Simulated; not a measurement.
# TaRu (P1) in the unnamed code: convergence with smearing width

Aim: find how far smearing width must go before the results for TaRu settle, at PBE. This setting moves, with any that are tied to it; all else stays.

All numbers are computed with the unnamed code; they aren't measurements. Logs are shortened: lines on timing, memory, paths and dates and some standing lists are left out, and cuts for length are marked.

## 1. The cell of the first run

The typed cell holds 2 atoms: a = 2.867 Å, b = 2.867 Å, c = 4.162 Å, α = 90.00°, β = 90.00°, γ = 109.53°.

The cell comes from a database or a generator and needn't be the stable form of this composition.

The cell isn't the ideal one: atoms moved at random, drawn with an rms of 0.05 Å.

## 2. With smearing width 0.3 eV

Input file input.yaml:

```yaml
crystal:
  lattice:
    - [1.654122, -2.341613, 0.0]
    - [1.654122, 2.341613, 0.0]
    - [0.0, 0.0, 4.162423]
  atoms:
    - { symbol: Ta, position: [0.508285, 0.509398, 0.495954] }
    - { symbol: Ru, position: [0.010428, -0.022121, -0.013838] }
hamiltonian:
  xc: pbe
  pseudopotentials: { kind: paw, source: jth }
kpoints:
  mp_grid: { grid: [7, 7, 5] }
scf:
  occupations: { method: fermi_dirac, width: 0.3 }
output:
  forces: true
  stress: true
  eigenvalues: true
```

Potentials or basis: JTH PAW.

Run with:

```console
$ dft run input.yaml --threads 2 --pin off --max-ram 5632MiB --backend cpu --events-out ev --progress --plain --runs-dir out
```

Wall time 42 s (2 threads of Arm Neoverse V1, shared host); peak memory 0.93 GiB.

Results:

```
Free energy            : -15766.7300 eV
Pressure               : 1.5 GPa
Largest force          : 0.524 eV/Å
Band gap on the k mesh : none (metal or under the smearing width)
```

## 3. With smearing width 0.2 eV

input.yaml: that of step 2 with these lines changed.

```diff
@@ -14,3 +14,3 @@
 scf:
-  occupations: { method: fermi_dirac, width: 0.3 }
+  occupations: { method: fermi_dirac, width: 0.2 }
 output:
```

Potentials or basis: JTH PAW.

Run with:

```console
$ dft run input.yaml --threads 2 --pin off --max-ram 5632MiB --backend cpu --events-out ev --progress --plain --runs-dir out
```

Run time: 43 s. Hardware: 2 threads of Arm Neoverse V1, shared host; peak memory 0.93 GiB.

Results:

```yaml
Free_energy: -15766.5614 eV
Pressure: 0.7 GPa
Largest_force: 0.530 eV/Å
Band_gap_on_the_k_mesh: none (metal or under the smearing width)
```

## 4. With smearing width 0.15 eV

input.yaml: that of step 3 with these lines changed.

```diff
@@ -14,3 +14,3 @@
 scf:
-  occupations: { method: fermi_dirac, width: 0.2 }
+  occupations: { method: fermi_dirac, width: 0.15 }
 output:
```

Run with:

```console
$ dft run input.yaml --threads 2 --pin off --max-ram 5632MiB --backend cpu --events-out ev --progress --plain --runs-dir out
```

Run time: 28 s. Hardware: 2 threads of Arm Neoverse V1, shared host; peak memory 0.79 GiB.

Results:

- Free energy: -15766.4979 eV
- Pressure: 0.4 GPa
- Largest force: 0.533 eV/Å
- Band gap on the k mesh: none (metal or under the smearing width)

## 5. With smearing width 0.1 eV

input.yaml: that of step 4 with these lines changed.

```diff
@@ -14,3 +14,3 @@
 scf:
-  occupations: { method: fermi_dirac, width: 0.15 }
+  occupations: { method: fermi_dirac, width: 0.1 }
 output:
```

Run with:

```console
$ dft run input.yaml --threads 2 --pin off --max-ram 5632MiB --backend cpu --events-out ev --progress --plain --runs-dir out
```

Wall time 29 s (2 threads of Arm Neoverse V1, shared host); peak memory 0.79 GiB.

What came out:

- Free energy: -15766.4490 eV
- Pressure: 0.2 GPa
- Largest force: 0.534 eV/Å
- Band gap on the k mesh: none (metal or under the smearing width)

## 6. With smearing width 0.05 eV

input.yaml: that of step 5 with these lines changed.

```diff
@@ -14,3 +14,3 @@
 scf:
-  occupations: { method: fermi_dirac, width: 0.1 }
+  occupations: { method: fermi_dirac, width: 0.05 }
 output:
```

Potentials or basis: JTH PAW.

Run with:

```console
$ dft run input.yaml --threads 2 --pin off --max-ram 5632MiB --backend cpu --events-out ev --progress --plain --runs-dir out
```

Wall time 28 s (2 threads of Arm Neoverse V1, shared host); peak memory 0.8 GiB.

It converged, with:

```
Free energy            : -15766.4158 eV
Pressure               : 0.1 GPa
Largest force          : 0.536 eV/Å
Band gap on the k mesh : none (metal or under the smearing width)
```

## 7. With smearing width 0.025 eV

input.yaml: that of step 6 with these lines changed.

```diff
@@ -14,3 +14,3 @@
 scf:
-  occupations: { method: fermi_dirac, width: 0.05 }
+  occupations: { method: fermi_dirac, width: 0.025 }
 output:
```

Run with:

```console
$ dft run input.yaml --threads 2 --pin off --max-ram 5632MiB --backend cpu --events-out ev --progress --plain --runs-dir out
```

Wall time 28 s (2 threads of Arm Neoverse V1, shared host); peak memory 0.8 GiB.

The run converged. Its results:

| Item | Value |
| --- | --- |
| Free energy | -15766.4059 eV |
| Pressure | 0.1 GPa |
| Largest force | 0.536 eV/Å |
| Band gap on the k mesh | none (metal or under the smearing width) |

## 8. With smearing width 0.01 eV

input.yaml: that of step 7 with these lines changed.

```diff
@@ -14,3 +14,3 @@
 scf:
-  occupations: { method: fermi_dirac, width: 0.025 }
+  occupations: { method: fermi_dirac, width: 0.01 }
 output:
```

Run with:

```console
$ dft run input.yaml --threads 2 --pin off --max-ram 5632MiB --backend cpu --events-out ev --progress --plain --runs-dir out
```

Wall time 28 s (2 threads of Arm Neoverse V1, shared host); peak memory 0.8 GiB.

It converged, with:

```yaml
Free_energy: -15766.4024 eV
Pressure: 0.1 GPa
Largest_force: 0.534 eV/Å
Band_gap_on_the_k_mesh: none (metal or under the smearing width)
```

## 9. With smearing width 0.005 eV

input.yaml: that of step 8 with these lines changed.

```diff
@@ -14,3 +14,3 @@
 scf:
-  occupations: { method: fermi_dirac, width: 0.01 }
+  occupations: { method: fermi_dirac, width: 0.005 }
 output:
```

Potentials or basis: JTH PAW.

Run with:

```console
$ dft run input.yaml --threads 2 --pin off --max-ram 5632MiB --backend cpu --events-out ev --progress --plain --runs-dir out
```

Log:

```text
Warning: the checks of this Ta dataset prove no rule for summing its radial tables, as where they were carried onto another mesh than they were made on, and Gregory's rule is taken, under which a leading mesh point left out moves its sums only by what lay on the interval it spanned. That does not make them correct, and they differ from Quantum ESPRESSO's on this file; a re-export a fraction of a mesh step off can move them. hamiltonian.pseudopotentials.radial_quadrature: simpson_from_first_knot sums it by `pw.x`'s rule; on a PAW file no value gives `pw.x`'s numbers. What more to know: hamiltonian.pseudopotentials.radial_quadrature, in the input reference
Warning: the checks of this Ru dataset prove no rule for summing its radial tables, as where they were carried onto another mesh than they were made on, and Gregory's rule is taken, under which a leading mesh point left out moves its sums only by what lay on the interval it spanned. That does not make them correct, and they differ from Quantum ESPRESSO's on this file; a re-export a fraction of a mesh step off can move them. hamiltonian.pseudopotentials.radial_quadrature: simpson_from_first_knot sums it by `pw.x`'s rule; on a PAW file no value gives `pw.x`'s numbers. What more to know: hamiltonian.pseudopotentials.radial_quadrature, in the input reference
Warning: RAYON_NUM_THREADS=2 ignored (pool sized by the plan → 2); use --threads N
Engine: dft, aarch64-unknown-linux-gnu
Pseudopotentials: kind: paw
Pseudopotential: Ta, paw, valence charge 13, recommended cutoff 1290 eV (normal), Ta.paw
Pseudopotential: Ru, paw, valence charge 16, recommended cutoff 1800 eV (normal), Ru.paw
Functional definition: PBE
  parameter kappa = 0.804
  parameter beta = 0.06672455060314922
  exchange = pbe_x(kappa = kappa, mu = beta*pi^2/3)
  correlation = pbe_c(beta = beta)
Crystal: 2 atoms, lattice volume = 32.245 Å³
Basis set: ecut = 1800 eV, 5587 PW (Γ), exchange–correlation on 80×80×120 points (8 copies of the dense FFT grid, shifted against one another)
Bands: 19, of which v1, the nominal top of the filled ones, is band 15 counted from 1 (14 counted from 0)
Symmetry: 1 space group operations
Space group: P1 (ITA 1), of the structure as read, at distance tolerance 3.2e-5 Å
k-points: 123 of 245 (time reversal used)
Non-local potential: Ta, projectors of the file, l = 0: 2, l = 1: 2, l = 2: 2
Non-local potential: Ru, projectors of the file, l = 0: 2, l = 1: 2, l = 2: 2
PAW form: soft (Blöchl's): semilocal exchange-correlation on the pseudo side does not see the compensation charge
PAW one-centre angular grid: Ta, 590 points (default); XC on 126 of its mesh's 976 points in the sphere
PAW one-centre angular grid: Ru, 590 points (default); XC on 64 Gauss nodes
Initial density: superposition of atomic densities (chi_scale 0.1, normalization cell, long waves kept (reshape's long-wave potential 0.00 eV rms))
Initial wavefunctions: pseudopotential atomic-orbital guess
Functional: x = pbe(κ = 0.804, μ = 0.2195149727645171), c = pbe(β = 0.06672455060314922)
SCF iter   1: F=—  HF=-15771.962816 eV  |F-HF|=—  |Δ(HF+E_count)|=         —  Δρ=2.65e-1  dr2=4.86e1  ethr=3.10e-3  ⟨swp⟩=8.1  Hψ=14340  notcnv=0
preconditioner: auto → none  [metal: Δε(μ)=0.009 eV  Ē_g=5.576 eV  σ=0.005 eV  W_gap=0.42  n_scr=6 (ndim 8)  ℏωp=23.6 eV  f_vac=0.000  D(μ)=2.83/eV (n_scr^D=32)  sad-step TF]
SCF iter   2: F=—  HF=-15769.185606 eV  |F-HF|=—  |Δ(HF+E_count)|=    2.78e0  Δρ=1.93e-1  dr2=2.75e1  ethr=3.10e-3  ⟨swp⟩=2.6  Hψ=5047  notcnv=0  defer=61
SCF iter   3: F=—  HF=-15766.463440 eV  |F-HF|=—  |Δ(HF+E_count)|=    2.72e0  Δρ=3.95e-2  dr2=4.51e-1  ethr=3.10e-3  ⟨swp⟩=4.1  Hψ=6404  notcnv=0  defer=59
SCF iter   4: F=—  HF=-15766.442301 eV  |F-HF|=—  |Δ(HF+E_count)|=   2.11e-2  Δρ=2.03e-2  dr2=2.51e-1  ethr=1.56e-3  ⟨swp⟩=3.0  Hψ=4529  notcnv=0  defer=59
SCF iter   5: F=—  HF=-15766.407488 eV  |F-HF|=—  |Δ(HF+E_count)|=   3.48e-2  Δρ=7.43e-3  dr2=4.36e-2  ethr=8.64e-4  ⟨swp⟩=2.1  Hψ=2835  notcnv=0  defer=54
SCF iter   6: F=—  HF=-15766.402258 eV  |F-HF|=—  |Δ(HF+E_count)|=   5.23e-3  Δρ=2.98e-3  dr2=5.35e-3  ethr=1.50e-4  ⟨swp⟩=2.2  Hψ=2809  notcnv=0  defer=54
SCF iter   7: F=—  HF=-15766.401766 eV  |F-HF|=—  |Δ(HF+E_count)|=   4.92e-4  Δρ=6.89e-4  dr2=2.74e-4  ethr=1.85e-5  ⟨swp⟩=2.1  Hψ=2850  notcnv=0  defer=54
SCF iter   8: F=—  HF=-15766.401749 eV  |F-HF|=—  |Δ(HF+E_count)|=   1.69e-5  Δρ=1.89e-4  dr2=2.52e-5  ethr=9.45e-7  ⟨swp⟩=2.1  Hψ=3572  notcnv=0  defer=54
SCF iter   9: F=—  HF=-15766.401755 eV  |F-HF|=—  |Δ(HF+E_count)|=   5.86e-6  Δρ=5.45e-5  dr2=8.03e-7  ethr=8.69e-8  ⟨swp⟩=2.0  Hψ=3309  notcnv=0  defer=54
SCF iter  10: F=-15766.401755 eV  HF=-15766.401755 eV  |F-HF|=3.28e-8  |Δ(HF+E_count)|=   1.11e-7  Δρ=2.28e-5  dr2=8.82e-8  ethr=3.45e-10  ⟨swp⟩=8.2  Hψ=12865  notcnv=0
SCF 1 converged in 10 iterations: F = -15766.401755 eV  dr2 = 8.82e-8
SCF converged after 10 iterations
Free energy (F): -15766.401755 eV
Harris-Foulkes:  -15766.401755 eV  (|F-HF|=3.28e-8)
Internal energy: -15766.401235 eV  (E = F + TS)
E sigma→0 (E₀):  -15766.401495 eV
Entropy (-TS):   -0.000520 eV (-0.260 meV/atom)
Fermi energy:    20.541907 eV
--- Per-component energies (eV) ---
  E_band       = -185.637333
  E_kinetic    = 476.636679
  E_local      = -1275.537427  (includes V_loc(G=0)·N_el)
  E_nonlocal   = 62.315220
  E_hartree    = 654.791425
  E_xc         = -327.884314
  E_vxc        = -247.131179  (∫ρ·V_xc dr)
  E_paw        = -11882.854146  (= ΣΔE_a)
  E_vpaw       = -511.497177  (= ΣTr[D̂ρ^β])
  E_aug_tail   = 0.000042  (compensation charges beyond the density's cutoff)
  E_ewald      = -3473.868713
  E_smearing   = -0.000520  (= −TS)
  E_closure    = -0.000000  (closes the sum)
  Σ components = -15766.401755   (vs F -15766.401755, Δ=0.00e0)
--- Forces (eV/Å), atoms counted from 1 ---
  atom   1  Ta    -0.24512186    -0.26988369    -0.38625515
  atom   2  Ru     0.24512417     0.26989051     0.38613220
  max |Σ_I F_I| component: 1.23e-4 eV/Å
--- Stress (GPa, compression-positive) ---
        2.373748      -0.254348       0.109671
       -0.254346      -0.976827       0.179613
        0.109673       0.179596      -1.184871
  P = ⅓ Tr σ = 0.0707 GPa (0.707 kbar)
--- Band table (eV; the first three rows and the last of 123) ---
  k-point 0: bands = ["-52.1202", "-47.4244", "-22.2323", "-22.0175", "-21.8645", "-13.9577", "-13.5425", "-13.3886", "12.3485", "15.1196", "16.9247", "17.9069", "18.9573", "20.2024", "20.2331", "21.5149", "23.0698", "24.0608", "24.2685"]
  k-point 1: bands = ["-52.1196", "-47.4254", "-22.2220", "-22.0159", "-21.8644", "-13.9864", "-13.5487", "-13.3884", "12.8394", "15.3145", "17.0849", "18.3225", "19.0987", "19.8894", "20.1736", "20.5416", "22.4041", "23.7119", "24.1148"]
  k-point 2: bands = ["-52.1188", "-47.4270", "-22.2053", "-22.0133", "-21.8643", "-14.0326", "-13.5587", "-13.3880", "14.0218", "15.4713", "17.4468", "18.8724", "19.0832", "19.4785", "19.6696", "20.0758", "21.0447", "23.2295", "23.3803"]
  k-point 122: bands = ["-52.0876", "-47.3669", "-22.2305", "-22.1741", "-21.9874", "-14.2211", "-13.9007", "-13.6116", "15.7379", "16.4566", "17.3120", "17.5836", "18.1462", "19.1665", "20.5117", "21.7263", "22.9358", "23.9969", "25.6568"]
```

It took 29 s on 2 threads of Arm Neoverse V1, shared host; peak memory 0.79 GiB.

What came out:

```
Free energy            : -15766.4018 eV
Pressure               : 0.1 GPa
Largest force          : 0.531 eV/Å
Band gap on the k mesh : none (metal or under the smearing width)
```

## 10. Summary

```
smearing width  energy less the tightest run, at zero smearing (meV/atom)  pressure (GPa)  largest force (eV/Å)  SCF cycles  CPU time (s)  peak memory (GiB)
        0.3 eV                                                     -17.00            1.49                 0.524          10            84               0.93
        0.2 eV                                                      -9.48            0.67                 0.530          10            86               0.93
       0.15 eV                                                      -5.99            0.39                 0.533          10            56               0.79
        0.1 eV                                                      -3.09            0.20                 0.534          11            57               0.79
       0.05 eV                                                      -1.03            0.11                 0.536          10            55                0.8
      0.025 eV                                                      -0.34            0.10                 0.536          10            55                0.8
       0.01 eV                                                      -0.06            0.08                 0.534          10            56                0.8
      0.005 eV                                                       0.00            0.07                 0.531          10            57               0.79
```

Against the tightest run, the energy stays within 1 meV/atom from 0.025 eV on; the pressure stays within 0.1 GPa from 0.05 eV on; the largest force stays within 0.005 eV/Å from 0.01 eV on. Narrower smearing needs a denser k mesh, so at a fixed mesh the narrowest width isn't the most accurate. The tightest run that finished is the yardstick and may itself not be fully converged.
